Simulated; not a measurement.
The system is ZrCu.

```xyz
2
Lattice="3.2527 0.0000 0.0000 0.0000 3.2527 0.0000 0.0000 0.0000 3.2527" Properties=species:S:1:pos:R:3 pbc="T T T"
Zr    1.6263    1.6263    1.6263
Cu    0.0000    0.0000    0.0000
```

The cell comes from a database or a generator and needn't be the stable form of this composition.

Base run:

- Program: an electronic-structure code
- Functional: LDA
- Potentials or basis: all-electron LAPW, scalar-relativistic
- Cutoff: 226 eV (chosen from the basis error)
- Basis error allowed: 0.001 eV/atom
- k mesh: 8 × 8 × 8
- Occupations: gaussian, width 0.05 eV
- Spin: no spin polarisation

Its results: pressure -7.0 GPa.

Q: The run is repeated on the same cell with these changes: functional from LDA to PBEsol; occupations from gaussian, width 0.05 eV to gaussian, width 0.1 eV. What comes out?

A: Pressure -3.1 GPa.

Wall-clock times with 2 atoms in the input: PBEsol single point, 12 s; LDA band structure, 25 s. They ran on one thread of Intel Xeon at 2.7 GHz. Each time covers all that its run computed. The hosts were shared, and the program was a development build.
